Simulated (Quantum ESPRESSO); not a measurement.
# NbC (Niobocarbide) (Fm-3m) in Quantum ESPRESSO: further runs

Runs on NbC (Niobocarbide). Level: PBEsol. Tasks: phonon dispersion, Wannier functions.

Program: Quantum ESPRESSO 7.5. These are calculated values, not measurements. Logs are shortened: lines on timing, memory, paths and dates and some standing lists are left out, and cuts for length are marked.

## Step 1: The structure

Symmetry: Fm-3m, No. 225, cubic system. Conventional cell: a = 4.469 Å, b = 4.469 Å, c = 4.469 Å, α = 90.00°, β = 90.00°, γ = 90.00°. Nb (site symmetry m-3m) is surrounded by 6 C at 2.23 Å. C (site symmetry m-3m) has 6 Nb at 2.23 Å as nearest neighbours.

## Step 2: Phonon dispersion, PBEsol

pw.in

```
&CONTROL
  calculation = 'scf'
  prefix = 'pwscf'
  outdir = './tmp'
  pseudo_dir = './pseudo'
  tprnfor = .true.
  tstress = .true.
  disk_io = 'low'
/
&SYSTEM
  ibrav = 0
  nat = 2
  ntyp = 2
  ecutwfc = 45
  ecutrho = 360
  nbnd = 15
  occupations = 'smearing'
  smearing = 'mv'
  degauss = 0.01999163
/
&ELECTRONS
  conv_thr = 4d-10
  electron_maxstep = 120
  mixing_beta = 0.5
/
ATOMIC_SPECIES
Nb    92.9064 nb_pbesol_v1.uspp.F.UPF
C     12.0110 c_pbesol_v1.2.uspp.F.UPF
CELL_PARAMETERS angstrom
   0.0000000000    2.2345500000    2.2345500000
   2.2345500000    0.0000000000    2.2345500000
   2.2345500000    2.2345500000    0.0000000000
ATOMIC_POSITIONS crystal
Nb     0.0000000000    0.0000000000    0.0000000000
C      0.5000000000    0.5000000000    0.5000000000
K_POINTS automatic
10 10 10 0 0 0
```

relax.in

```
&CONTROL
  calculation = 'vc-relax'
  prefix = 'pwscf'
  outdir = './tmp'
  pseudo_dir = './pseudo'
  tprnfor = .true.
  tstress = .true.
  disk_io = 'low'
  nstep = 40
  forc_conv_thr = 0.0001
  etot_conv_thr = 1d-06
/
&SYSTEM
  ibrav = 0
  nat = 2
  ntyp = 2
  ecutwfc = 45
  ecutrho = 360
  nbnd = 15
  occupations = 'smearing'
  smearing = 'mv'
  degauss = 0.01999163
/
&ELECTRONS
  conv_thr = 4d-10
  electron_maxstep = 120
  mixing_beta = 0.5
/
&IONS
  ion_dynamics = 'bfgs'
/
&CELL
  cell_dynamics = 'bfgs'
  press = 0
  press_conv_thr = 0.2
/
ATOMIC_SPECIES
Nb    92.9064 nb_pbesol_v1.uspp.F.UPF
C     12.0110 c_pbesol_v1.2.uspp.F.UPF
CELL_PARAMETERS angstrom
   0.0000000000    2.2345500000    2.2345500000
   2.2345500000    0.0000000000    2.2345500000
   2.2345500000    2.2345500000    0.0000000000
ATOMIC_POSITIONS crystal
Nb     0.0000000000    0.0000000000    0.0000000000
C      0.5000000000    0.5000000000    0.5000000000
K_POINTS automatic
10 10 10 0 0 0
```

scf2.in

```
&CONTROL
  calculation = 'scf'
  prefix = 'pwscf'
  outdir = './tmp'
  pseudo_dir = './pseudo'
  tprnfor = .true.
  tstress = .true.
  disk_io = 'low'
/
&SYSTEM
  ibrav = 0
  nat = 2
  ntyp = 2
  ecutwfc = 45
  ecutrho = 360
  nbnd = 15
  occupations = 'smearing'
  smearing = 'mv'
  degauss = 0.01999163
/
&ELECTRONS
  conv_thr = 1d-13
  electron_maxstep = 120
  mixing_beta = 0.5
  startingpot = 'file'
  startingwfc = 'file'
/
ATOMIC_SPECIES
Nb    92.9064 nb_pbesol_v1.uspp.F.UPF
C     12.0110 c_pbesol_v1.2.uspp.F.UPF
CELL_PARAMETERS angstrom
   0.0000000000    2.2230977879    2.2230977879
   2.2230977879    0.0000000000    2.2230977879
   2.2230977879    2.2230977879    0.0000000000
ATOMIC_POSITIONS crystal
Nb     0.0000000000    0.0000000000    0.0000000000
C      0.5000000000    0.5000000000    0.5000000000
K_POINTS automatic
10 10 10 0 0 0
```

ph.in

```
phonon_bands of NbC
&INPUTPH
  prefix = 'pwscf'
  outdir = './tmp'
  tr2_ph = 1d-16
  fildyn = 'dyn'
  niter_ph = 60
  alpha_mix(1) = 0.4
  ldisp = .true.
  nq1 = 2
  nq2 = 2
  nq3 = 2
/
```

q2r.in

```
&INPUT
  fildyn = 'dyn'
  zasr = 'crystal'
  flfrc = 'fc'
/
```

matdyn.in

```
&INPUT
  asr = 'crystal'
  flfrc = 'fc'
  flfrq = 'freq'
  q_in_cryst_coord = .true.
  flvec = ' '
/
80
 0.0000000000  0.0000000000  0.0000000000
 0.0454545455  0.0000000000  0.0454545455
 0.0909090909  0.0000000000  0.0909090909
 0.1363636364  0.0000000000  0.1363636364
 0.1818181818  0.0000000000  0.1818181818
 0.2272727273  0.0000000000  0.2272727273
 0.2727272727  0.0000000000  0.2727272727
 0.3181818182  0.0000000000  0.3181818182
 0.3636363636  0.0000000000  0.3636363636
 0.4090909091  0.0000000000  0.4090909091
 0.4545454545  0.0000000000  0.4545454545
 0.5000000000  0.0000000000  0.5000000000
 0.5000000000  0.0500000000  0.5500000000
 0.5000000000  0.1000000000  0.6000000000
 0.5000000000  0.1500000000  0.6500000000
 0.5000000000  0.2000000000  0.7000000000
 0.5000000000  0.2500000000  0.7500000000
 0.4687500000  0.2812500000  0.7500000000
 0.4375000000  0.3125000000  0.7500000000
 0.4062500000  0.3437500000  0.7500000000
 0.3750000000  0.3750000000  0.7500000000
 0.3461538462  0.3461538462  0.6923076923
 0.3173076923  0.3173076923  0.6346153846
 0.2884615385  0.2884615385  0.5769230769
 0.2596153846  0.2596153846  0.5192307692
 0.2307692308  0.2307692308  0.4615384615
 0.2019230769  0.2019230769  0.4038461538
 0.1730769231  0.1730769231  0.3461538462
 0.1442307692  0.1442307692  0.2884615385
 0.1153846154  0.1153846154  0.2307692308
 0.0865384615  0.0865384615  0.1730769231
 0.0576923077  0.0576923077  0.1153846154
 0.0288461538  0.0288461538  0.0576923077
 0.0000000000  0.0000000000  0.0000000000
 0.0454545455  0.0454545455  0.0454545455
 0.0909090909  0.0909090909  0.0909090909
 0.1363636364  0.1363636364  0.1363636364
 0.1818181818  0.1818181818  0.1818181818
 0.2272727273  0.2272727273  0.2272727273
 0.2727272727  0.2727272727  0.2727272727
 0.3181818182  0.3181818182  0.3181818182
 0.3636363636  0.3636363636  0.3636363636
 0.4090909091  0.4090909091  0.4090909091
 0.4545454545  0.4545454545  0.4545454545
 0.5000000000  0.5000000000  0.5000000000
 0.5178571429  0.4642857143  0.5178571429
 0.5357142857  0.4285714286  0.5357142857
 0.5535714286  0.3928571429  0.5535714286
 0.5714285714  0.3571428571  0.5714285714
 0.5892857143  0.3214285714  0.5892857143
 0.6071428571  0.2857142857  0.6071428571
 0.6250000000  0.2500000000  0.6250000000
 0.5937500000  0.2500000000  0.6562500000
 0.5625000000  0.2500000000  0.6875000000
 0.5312500000  0.2500000000  0.7187500000
 0.5000000000  0.2500000000  0.7500000000
 0.5000000000  0.2750000000  0.7250000000
 0.5000000000  0.3000000000  0.7000000000
 0.5000000000  0.3250000000  0.6750000000
 0.5000000000  0.3500000000  0.6500000000
 0.5000000000  0.3750000000  0.6250000000
 0.5000000000  0.4000000000  0.6000000000
 0.5000000000  0.4250000000  0.5750000000
 0.5000000000  0.4500000000  0.5500000000
 0.5000000000  0.4750000000  0.5250000000
 0.5000000000  0.5000000000  0.5000000000
 0.4861111111  0.4861111111  0.5277777778
 0.4722222222  0.4722222222  0.5555555556
 0.4583333333  0.4583333333  0.5833333333
 0.4444444444  0.4444444444  0.6111111111
 0.4305555556  0.4305555556  0.6388888889
 0.4166666667  0.4166666667  0.6666666667
 0.4027777778  0.4027777778  0.6944444444
 0.3888888889  0.3888888889  0.7222222222
 0.3750000000  0.3750000000  0.7500000000
 0.6250000000  0.2500000000  0.6250000000
 0.5937500000  0.1875000000  0.5937500000
 0.5625000000  0.1250000000  0.5625000000
 0.5312500000  0.0625000000  0.5312500000
 0.5000000000  0.0000000000  0.5000000000
```

matdyn_dos.in

```
&INPUT
  asr = 'crystal'
  flfrc = 'fc'
  dos = .true.
  fldos = 'phdos'
  nk1 = 15
  nk2 = 15
  nk3 = 15
  deltaE = 3
  flvec = ' '
  flfrq = ' '
/
```

Potentials or basis: GBRV 1.5 PBEsol.

Command:

```console
> OMP_NUM_THREADS=1 pw.x -in pw.in > pw.out
> OMP_NUM_THREADS=1 pw.x -in relax.in > relax.out
> OMP_NUM_THREADS=1 pw.x -in scf2.in > scf2.out
> OMP_NUM_THREADS=1 ph.x -in ph.in > ph.out
> OMP_NUM_THREADS=1 q2r.x -in q2r.in > q2r.out
> OMP_NUM_THREADS=1 matdyn.x -in matdyn.in > matdyn.out
> OMP_NUM_THREADS=1 matdyn.x -in matdyn_dos.in > matdyn_dos.out
```

pw.out:

```text
This program is part of the open-source Quantum ESPRESSO suite
     for quantum simulation of materials; please cite
[... 9 lines left out ...]
     --------------------
     sticks:   dense  smooth     PW     G-vecs:    dense   smooth      PW
     Sum         877     439    151                17261     6183    1139

     Using Slab Decomposition

     bravais-lattice index     =            0
     lattice parameter (alat)  =       5.9718  a.u.
     unit-cell volume          =     150.5902 (a.u.)^3
     number of atoms/cell      =            2
     number of atomic types    =            2
     number of electrons       =        17.00
     number of Kohn-Sham states=           15
     kinetic-energy cutoff     =      45.0000  Ry
     charge density cutoff     =     360.0000  Ry
     scf convergence threshold =      4.0E-10
     mixing beta               =       0.5000
     number of iterations used =            8  plain     mixing
     Exchange-correlation= SLA  PW   PSX  PSC
                           (   1   4  10   8   0   0   0)

     celldm(1)=   5.971782  celldm(2)=   0.000000  celldm(3)=   0.000000
     celldm(4)=   0.000000  celldm(5)=   0.000000  celldm(6)=   0.000000

     crystal axes: (cart. coord. in units of alat)
               a(1) = (   0.000000   0.707107   0.707107 )
               a(2) = (   0.707107   0.000000   0.707107 )
               a(3) = (   0.707107   0.707107   0.000000 )

     reciprocal axes: (cart. coord. in units 2 pi/alat)
               b(1) = ( -0.707107  0.707107  0.707107 )
               b(2) = (  0.707107 -0.707107  0.707107 )
               b(3) = (  0.707107  0.707107 -0.707107 )

     PseudoPot. # 1 for Nb read from file:
     nb_pbesol_v1.uspp.F.UPF
     Pseudo is Ultrasoft + core correction, Zval = 13.0
     Generated by new atomic code, or converted to UPF format
     Using radial grid of  887 points,  6 beta functions with:
                l(1) =   0
                l(2) =   0
                l(3) =   1
                l(4) =   1
                l(5) =   2
                l(6) =   2
     Q(r) pseudized with  6 coefficients,  rinner =    1.000   1.000   1.000
                                                       1.000   1.000

     PseudoPot. # 2 for C  read from file:
     c_pbesol_v1.2.uspp.F.UPF
     Pseudo is Ultrasoft + core correction, Zval =  4.0
     Generated by new atomic code, or converted to UPF format
     Using radial grid of  721 points,  4 beta functions with:
                l(1) =   0
                l(2) =   0
                l(3) =   1
                l(4) =   1
     Q(r) pseudized with  8 coefficients,  rinner =    1.100   1.100   1.100

     atomic species   valence    mass     pseudopotential
     Nb               13.00    92.90640     Nb( 1.00)
     C                 4.00    12.01100     C ( 1.00)

     48 Sym. Ops., with inversion, found

   Cartesian axes

     site n.     atom                  positions (alat units)
         1        Nb     tau(   1) = (   0.0000000   0.0000000   0.0000000  )
         2        C      tau(   2) = (   0.7071068   0.7071068   0.7071068  )

     number of k points=    47  Marzari-Vanderbilt smearing, width (Ry)=  0.0200
                       cart. coord. in units 2pi/alat
        k(    1) = (   0.0000000   0.0000000   0.0000000), wk =   0.0020000
        k(    2) = (   0.0707107   0.0707107  -0.0707107), wk =   0.0160000
        k(    3) = (   0.1414214   0.1414214  -0.1414214), wk =   0.0160000
        k(    4) = (   0.2121320   0.2121320  -0.2121320), wk =   0.0160000
        k(    5) = (   0.2828427   0.2828427  -0.2828427), wk =   0.0160000
        k(    6) = (  -0.3535534  -0.3535534   0.3535534), wk =   0.0080000
[... 39 lines left out ...]
        k(   46) = (  -0.0707107  -0.3535534   0.6363961), wk =   0.0480000
        k(   47) = (  -0.7071068   0.2828427   0.0000000), wk =   0.0240000

     Dense  grid:    17261 G-vectors     FFT dimensions: (  40,  40,  40)

     Smooth grid:     6183 G-vectors     FFT dimensions: (  25,  25,  25)

     Initial potential from superposition of free atoms

     starting charge      16.9975, renormalised to      17.0000
     Starting wfcs are   17 randomized atomic wfcs

     Self-consistent Calculation

     iteration #  1     ecut=    45.00 Ry     beta= 0.50
     Davidson diagonalization with overlap
     ethr =  1.00E-02,  avg # of iterations =  3.5

     total energy              =    -129.11063599 Ry
     estimated scf accuracy    <       1.00894665 Ry

     iteration #  2     ecut=    45.00 Ry     beta= 0.50
     Davidson diagonalization with overlap
     ethr =  5.93E-03,  avg # of iterations =  2.0
[... 50 lines left out ...]
     total energy              =    -129.49424080 Ry
     estimated scf accuracy    <          4.9E-09 Ry

     iteration # 10     ecut=    45.00 Ry     beta= 0.50
     Davidson diagonalization with overlap
     ethr =  2.87E-11,  avg # of iterations =  2.4

     End of self-consistent calculation

          k = 0.0000 0.0000 0.0000 (   749 PWs)   bands (ev):

   -36.7939 -12.5390 -12.5390 -12.5390   5.4316  17.5090  17.5090  17.5090
    18.6350  18.6350  18.6350  19.1878  19.1878  26.4836  28.7341

          k = 0.0707 0.0707-0.0707 (   770 PWs)   bands (ev):

   -36.7837 -12.6258 -12.5471 -12.5471   5.6849  16.5436  16.9123  16.9123
    18.0130  18.0130  19.1247  20.9087  20.9087  26.9301  29.3369

          k = 0.1414 0.1414-0.1414 (   776 PWs)   bands (ev):
[... 131 lines left out ...]
   -36.6528 -13.2524 -12.8583 -12.8107   6.9613  14.5123  14.7327  16.8341
    17.5678  21.5673  22.1260  22.1808  25.4539  29.2363  30.9733

          k = 0.0000-0.5657 0.5657 (   764 PWs)   bands (ev):

   -36.6506 -13.2030 -12.9640 -12.7820   7.2811  14.0326  14.7211  15.8277
    18.0679  21.6008  22.2553  23.4759  24.9860  30.2103  30.7297

          k =-0.7071 0.0000 0.0000 (   774 PWs)   bands (ev):

   -36.6493 -13.2863 -12.8302 -12.8302   6.7873  14.6215  14.9873  17.5404
    17.5404  20.8382  22.0959  22.0959  25.3778  28.8223  30.9257

          k = 0.2828 0.1414 0.0000 (   774 PWs)   bands (ev):

   -36.7352 -12.9185 -12.6746 -12.5942   6.8232  13.8407  15.4362  15.5442
    17.8477  20.0135  20.9442  21.8568  24.7807  28.8063  31.6462

          k = 0.3536 0.2121-0.0707 (   773 PWs)   bands (ev):

   -36.7059 -13.0997 -12.7384 -12.6211   7.5529  13.0153  14.5746  14.9350
    18.5458  20.7326  21.5505  23.2146  26.2216  28.6896  32.0803

          k =-0.2828-0.4243 0.5657 (   770 PWs)   bands (ev):
[... 41 lines left out ...]
   -36.6527 -13.1889 -12.9436 -12.8005   7.3984  14.0343  14.5585  15.2870
    18.6635  21.5019  22.1718  23.3917  25.1805  30.3061  31.1458

          k = 0.0000-0.4243 0.5657 (   765 PWs)   bands (ev):

   -36.6540 -13.0946 -13.0720 -12.7611   7.7464  13.4086  14.4990  14.8139
    19.4836  20.8431  22.2359  24.3922  25.0707  30.9629  31.0824

          k =-0.7071 0.1414 0.0000 (   764 PWs)   bands (ev):

   -36.6493 -13.2440 -12.8750 -12.8359   7.0364  14.4856  14.8402  16.0756
    18.1771  21.9134  22.0988  22.1466  25.1971  29.6551  30.8587

          k =-0.1414-0.4243 0.7071 (   754 PWs)   bands (ev):

   -36.6583 -13.1559 -12.9582 -12.7744   7.7073  13.5059  14.4208  14.7667
    19.4425  21.0742  22.2130  23.4799  25.7359  30.2511  32.0321

          k =-0.0707-0.3536 0.6364 (   756 PWs)   bands (ev):

   -36.6526 -13.1170 -13.0212 -12.8019   7.7261  13.6088  14.4316  14.6827
    20.2630  20.2899  22.1487  24.5117  24.5656  30.8687  31.9683

          k =-0.7071 0.2828 0.0000 (   758 PWs)   bands (ev):

   -36.6492 -13.1320 -12.9911 -12.8452   7.5138  14.3936  14.4472  14.5529
    19.6064  21.0761  22.1036  23.6128  24.6169  31.2451  31.7913

     the Fermi energy is    18.7940 ev

!    total energy              =    -129.49424080 Ry
     estimated scf accuracy    <          2.3E-10 Ry
     smearing contrib. (-TS)   =       0.00035785 Ry
     internal energy E=F+TS    =    -129.49459865 Ry

     The total energy is F=E-TS. E is the sum of the following terms:
     one-electron contribution =      -8.39122104 Ry
     hartree contribution      =      14.68936678 Ry
     xc contribution           =     -21.93969453 Ry
     ewald contribution        =    -113.85304987 Ry

     convergence has been achieved in  10 iterations

     Forces acting on atoms (cartesian axes, Ry/au):

     atom    1 type  1   force =    -0.00000000    0.00000000    0.00000000
     atom    2 type  2   force =     0.00000000   -0.00000000   -0.00000000

     Total force =     0.000000     Total SCF correction =     0.000000

     Computing stress (Cartesian axis) and pressure

          total   stress  (Ry/bohr**3)                   (kbar)     P=      -47.90
  -0.00032559  -0.00000000  -0.00000000          -47.90       -0.00       -0.00
  -0.00000000  -0.00032559  -0.00000000           -0.00      -47.90       -0.00
  -0.00000000  -0.00000000  -0.00032559           -0.00       -0.00      -47.90

=------------------------------------------------------------------------------=
   JOB DONE.
=------------------------------------------------------------------------------=
```

Run time: 7.2 min. Hardware: 1 thread of Arm Neoverse V2, shared host; peak memory 0.1 GiB.

Results:

| Property | Result |
| --- | --- |
| Free energy | -1761.8633 eV |
| Relaxed volume | 10.99 Å³/atom |
| Relaxed cell | a = 3.144 Å, b = 3.144 Å, c = 3.144 Å, α = 60.00°, β = 60.00°, γ = 60.00° |
| Space group after relaxing (to 0.05 Å) | Fm-3m (No. 225) |
| Pressure after relaxing | 0.0 GPa |
| Band gap on the k mesh | none (metal or under the smearing width) |
| Highest phonon frequency | 664 cm⁻¹ |
| Zero-point energy | 0.070 eV/atom |

The path:
| step | energy change (eV) | largest force (eV/Å) | pressure (GPa) | volume (Å³) |
| --- | --- | --- | --- | --- |
| 1 | 0.0000 | 0.0000 | -4.79 | 22.32 |
| 2 | -0.0033 | 0.0000 | 2.97 | 21.77 |
| 3 | -0.0052 | 0.0000 | -0.07 | 21.98 |
| 4 | -0.0052 | 0.0000 | 0.00 | 21.97 |

Final structure:
```
CELL_PARAMETERS angstrom
0.00000 2.22310 2.22310
2.22310 0.00000 2.22310
2.22310 2.22310 0.00000
ATOMIC_POSITIONS crystal
Nb 0.00000 0.00000 0.00000
C 0.50000 0.50000 0.50000
```

Phonon frequencies in cm⁻¹ (negative: imaginary):
```csv
q point,frequencies
"(0.000, 0.000, 0.000)",0 0 0 545 545 545
"(0.318, 0.000, 0.318)",160 160 212 569 569 591
"(0.500, 0.150, 0.650)",204 207 226 565 577 601
"(0.346, 0.346, 0.692)",186 200 202 572 602 609
"(0.144, 0.144, 0.288)",92 111 137 563 576 590
"(0.091, 0.091, 0.091)",46 46 61 549 549 554
"(0.409, 0.409, 0.409)",120 120 163 597 597 654
"(0.589, 0.321, 0.589)",177 188 199 578 599 621
"(0.500, 0.275, 0.725)",202 206 208 572 597 599
"(0.500, 0.450, 0.550)",131 132 172 599 602 658
"(0.431, 0.431, 0.639)",162 169 190 585 600 635
"(0.562, 0.125, 0.562)",206 209 238 557 564 598
```

Phonon frequencies at the corners of the path (cm⁻¹, interpolated; i marks imaginary ones):
| point | frequencies |
| --- | --- |
| Γ | 0 0 0 545 545 545 |
| X | 210 210 246 553 553 594 |
| W | 205 208 208 571 597 597 |
| K | 194 206 215 568 590 606 |
| L | 121 121 167 602 602 664 |
| U | 194 206 215 568 590 606 |

Phonon states per cell in windows of 50 cm⁻¹ (negative: imaginary):
```csv
from (cm⁻¹),total,Nb,C
0,0.01,0.01,0.00
50,0.14,0.13,0.01
100,0.72,0.70,0.02
150,1.58,1.56,0.02
200,0.54,0.53,0.00
250,0.00,0.00,0.00
300,0.00,0.00,0.00
350,0.00,0.00,0.00
400,0.00,0.00,0.00
450,0.00,0.00,0.00
500,0.01,0.00,0.01
550,1.90,0.04,1.86
600,1.03,0.01,1.03
650,0.04,0.00,0.04
```

Harmonic thermodynamics per atom at this volume (zero-point energy 70.4 meV, Debye temperature from the second moment 809 K):
| T (K) | free energy (meV) | entropy (k_B) | heat capacity Cv (k_B) |
| --- | --- | --- | --- |
| 50 | 70.3 | 0.11 | 0.34 |
| 100 | 68.9 | 0.56 | 0.97 |
| 200 | 60.1 | 1.48 | 1.73 |
| 298.15 | 44.1 | 2.27 | 2.21 |
| 500 | -7.0 | 3.54 | 2.66 |
| 800 | -116.4 | 4.84 | 2.85 |

Caveat: the q mesh is small, so phonon branches between its points and thermal values are rough.

(Continued in part 2 of 2.)
